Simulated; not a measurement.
Density of states of TaNi$_{3}$ (I4/mmm, a = 3.589 Å, b = 3.589 Å, c = 7.391 Å, α = 90.00°, β = 90.00°, γ = 90.00°), in states per eV and primitive cell, averaged over bins of 0.3 eV. All numbers below come from DFT PBEsol, scalar-relativistic, plane waves, PAW.

Cutoff 420 eV; k points 16×16×16 on the computed 4-atom cell (Γ-centred); Gaussian smearing, width 0.10 eV; no spin polarisation.

The cell is relaxed at this level. The states (both spins) are summed by tetrahedra on a 24×24×24 mesh at the self-consistent density. Energies are bin centres; the table starts no lower than −8 eV and ends at 6 eV, or lower where the solved bands end.

It is a metal at this level.

| E − E_F (eV) | total | Ni 3d | Ta 5d | Ni 4s | Ta 6s |
| --- | --- | --- | --- | --- | --- |
| -7.90 | 0.33 | 0.00 | 0.01 | 0.20 | 0.11 |
| -7.60 | 0.39 | 0.01 | 0.01 | 0.23 | 0.12 |
| -7.30 | 0.45 | 0.01 | 0.02 | 0.26 | 0.14 |
| -7.00 | 0.52 | 0.02 | 0.04 | 0.29 | 0.16 |
| -6.70 | 0.60 | 0.03 | 0.05 | 0.32 | 0.17 |
| -6.40 | 0.67 | 0.05 | 0.08 | 0.34 | 0.18 |
| -6.10 | 0.82 | 0.08 | 0.13 | 0.38 | 0.21 |
| -5.80 | 0.96 | 0.13 | 0.17 | 0.44 | 0.19 |
| -5.50 | 1.49 | 0.39 | 0.42 | 0.54 | 0.11 |
| -5.20 | 2.76 | 0.94 | 0.78 | 0.90 | 0.09 |
| -4.90 | 2.98 | 1.24 | 0.88 | 0.69 | 0.11 |
| -4.60 | 3.43 | 1.67 | 0.97 | 0.56 | 0.18 |
| -4.30 | 3.70 | 2.20 | 0.91 | 0.32 | 0.21 |
| -4.00 | 5.37 | 3.77 | 1.07 | 0.21 | 0.24 |
| -3.70 | 5.68 | 4.31 | 1.00 | 0.16 | 0.11 |
| -3.40 | 6.04 | 4.75 | 0.99 | 0.10 | 0.04 |
| -3.10 | 5.87 | 4.87 | 0.70 | 0.07 | 0.02 |
| -2.80 | 7.40 | 6.30 | 0.65 | 0.14 | 0.06 |
| -2.50 | 8.93 | 7.77 | 0.58 | 0.23 | 0.09 |
| -2.20 | 11.15 | 9.86 | 0.61 | 0.29 | 0.08 |
| -1.90 | 9.56 | 8.44 | 0.63 | 0.19 | 0.08 |
| -1.60 | 9.84 | 8.64 | 0.72 | 0.19 | 0.07 |
| -1.30 | 9.30 | 8.23 | 0.64 | 0.14 | 0.06 |
| -1.00 | 6.62 | 5.89 | 0.42 | 0.11 | 0.04 |
| -0.70 | 7.00 | 6.27 | 0.32 | 0.23 | 0.04 |
| -0.40 | 2.68 | 2.03 | 0.32 | 0.17 | 0.05 |
| -0.10 | 1.57 | 0.82 | 0.45 | 0.09 | 0.06 |
| 0.20 | 1.32 | 0.60 | 0.44 | 0.08 | 0.05 |
| 0.50 | 2.00 | 0.78 | 0.94 | 0.11 | 0.03 |
| 0.80 | 3.90 | 1.70 | 1.53 | 0.43 | 0.03 |
| 1.10 | 2.31 | 0.95 | 1.05 | 0.17 | 0.02 |
| 1.40 | 2.80 | 1.07 | 1.49 | 0.08 | 0.01 |
| 1.70 | 2.73 | 0.91 | 1.61 | 0.08 | 0.03 |
| 2.00 | 4.15 | 1.22 | 2.59 | 0.14 | 0.09 |
| 2.30 | 2.89 | 0.78 | 1.76 | 0.09 | 0.13 |
| 2.60 | 1.31 | 0.29 | 0.74 | 0.06 | 0.06 |
| 2.90 | 2.13 | 0.40 | 1.18 | 0.17 | 0.16 |
| 3.20 | 3.01 | 0.45 | 1.62 | 0.34 | 0.24 |
| 3.50 | 2.18 | 0.31 | 0.88 | 0.39 | 0.15 |
| 3.80 | 1.53 | 0.20 | 0.43 | 0.36 | 0.08 |
| 4.10 | 1.21 | 0.13 | 0.28 | 0.29 | 0.05 |
| 4.40 | 0.81 | 0.08 | 0.20 | 0.19 | 0.04 |
| 4.70 | 0.66 | 0.06 | 0.18 | 0.14 | 0.05 |
| 5.00 | 0.72 | 0.07 | 0.19 | 0.13 | 0.09 |
| 5.30 | 0.86 | 0.07 | 0.21 | 0.16 | 0.10 |
| 5.60 | 0.90 | 0.07 | 0.20 | 0.18 | 0.09 |

The columns after the total are the main Löwdin projections on the occupied valence shells of the potentials; 1 other is left out. The rest of the total lies in those, in shells that are empty in the free atom, which aren't projected, and between the atoms.

Spin-orbit coupling is left out, which matters for the bands of heavy elements.

A ferromagnetic start lost its moments in a first run, so spin was left out; other magnetic orders weren't tried.

Cost: 3 timed runs behind this took 4.1 s to 3.1 min of wall time each, on one thread of Arm Neoverse V1 (where recorded). Of these: PBEsol single point, 3.1 min. Launch command of the longest: `dft run input.yaml --threads 1 --pin off --max-ram 2560MiB --backend cpu --events-out ev --progress --plain --runs-dir out`. Some hosts were shared with other jobs. The program was a development build.
